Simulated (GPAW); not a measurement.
Crystal: NbRh.

```xyz
2
Lattice="2.8420 0.0000 0.0000 0.0000 2.8420 0.0000 0.0000 0.0000 3.8090" Properties=species:S:1:pos:R:3 pbc="T T T"
Rh    1.4210    1.4210    1.9045
Nb    0.0000    0.0000    0.0000
```

```yaml
Program: GPAW 26.7.0
Task: relaxation of cell and atoms
Functional: PBEsol
Dispersion: D3
Potentials_or_basis: PAW data sets generated in the run's folder for this functional
Cutoff: 600 eV
Basis: pw
k_mesh: 8 × 8 × 6
Occupations: fermi-dirac, width 0.05 eV
Spin: no spin polarisation
```

At the start: pressure -6.9 GPa; volume 15.38 Å³/atom.

Problem. How do energy, volume and symmetry change on relaxing?

Solution. Over 5 steps the energy falls by 10.1 meV/atom and the volume is 14.94 Å³/atom (-2.9 %); space group P4/mmm (No. 123, to 0.05 Å).

The path:
| step | energy change (eV) | largest force (eV/Å) | pressure (GPa) | volume (Å³) |
| --- | --- | --- | --- | --- |
| 1 | 0.0000 | 0.0000 | -6.93 | 30.77 |
| 2 | -0.0146 | 0.0000 | -3.67 | 30.33 |
| 3 | -0.0201 | 0.0000 | 0.15 | 29.86 |
| 4 | -0.0201 | 0.0000 | 0.03 | 29.87 |
| 5 | -0.0201 | 0.0000 | -0.11 | 29.88 |

Final structure:
```
CELL_PARAMETERS angstrom
2.81010 0.00000 0.00000
0.00000 2.81010 0.00000
0.00000 0.00000 3.78399
ATOMIC_POSITIONS crystal
Rh 0.50000 0.50000 0.50000
Nb 0.00000 0.00000 0.00000
```

Caveat: the real-space grid changes only in steps as the cell moves; pairwise dispersion overbinds metals, which lowers pressure and volume.

Time and hardware: the PBEsol+D3 cell relaxation behind this (2 atoms in its input) needed 1.8 min on one thread of Arm Neoverse V2. The host was shared, so the time is rough.
